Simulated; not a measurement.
All numbers below come from DFT PBE, scalar-relativistic, plane waves, PAW. All cells share a 420 eV cutoff and Γ-centred k meshes spaced at most about 0.3 Å⁻¹ (about 0.25 or finer for metals, 2π included). No spin polarisation in the final relaxations.

All energies are static (0 K, no zero-point motion). Lower structures may exist.

Question: Which of these relaxed structures of TiSi is the lowest in energy?
A. Space group Cmmm (No. 65), orthorhombic, a = 3.646 Å, b = 4.198 Å, c = 3.815 Å. Ti is surrounded by 4 Si at 2.64 Å, 4 Ti at 2.78 Å and 4 Si at 2.84 Å; around Si lie 4 Ti at 2.64 Å, 4 Si at 2.78 Å and 4 Ti at 2.84 Å.
B. Space group C2/m (No. 12), monoclinic, a = 14.709 Å, b = 3.519 Å, c = 4.968 Å, β = 100.3°. Around Ti on its first site lie 5 Si at 2.54–2.66 Å and 1 Si at 2.83 Å; around Ti on its second site lie 7 Si at 2.59–2.71 Å; around Si on its first site lie 2 Si at 2.42–2.55 Å and 6 Ti at 2.63–2.66 Å; Si on its second site has 2 Si at 2.37 Å and 7 Ti at 2.54–2.83 Å.

Answer: B. It has space group C2/m (No. 12); the next, A, with Ti and Si ordered on fcc sites, space group Cmmm (No. 65), lies 60 meV/atom higher. Counting Si atoms around Ti (those within 1.25 times the shortest such distance or 1.15 times the sum of covalent radii, 1.27 where that leaves under three; a slash parts the counts of unlike sites), the lowest has Ti 6/7 and the next has Ti 8. The lowest holds Si–Si chains (shortest 2.37 Å); in the next the shortest Si–Si distance is 2.78 Å, near bonding range too.

The Cmmm cell at 14.6 Å³/atom was relaxed from a cell as deposited in COD. The part of the Crystallography Open Database at hand lists TiSi in space group No. 25, which no cell shown has. Some structure types and database cells were kept out of the candidates from the start, so a known form may be missing.

Time and hardware: of two of the runs behind this (PBE cell relaxation; inputs of 2 to 8 atoms), the shorter took 4.3 min of wall time and the longer 9.4 min, on one thread of AMD EPYC (Zen 3). Launch command: `dft run input.yaml --threads 1 --pin off --max-ram 2560MiB --backend cpu --events-out ev --progress --plain --runs-dir out`. The hosts were shared with other jobs. The program was a development build.
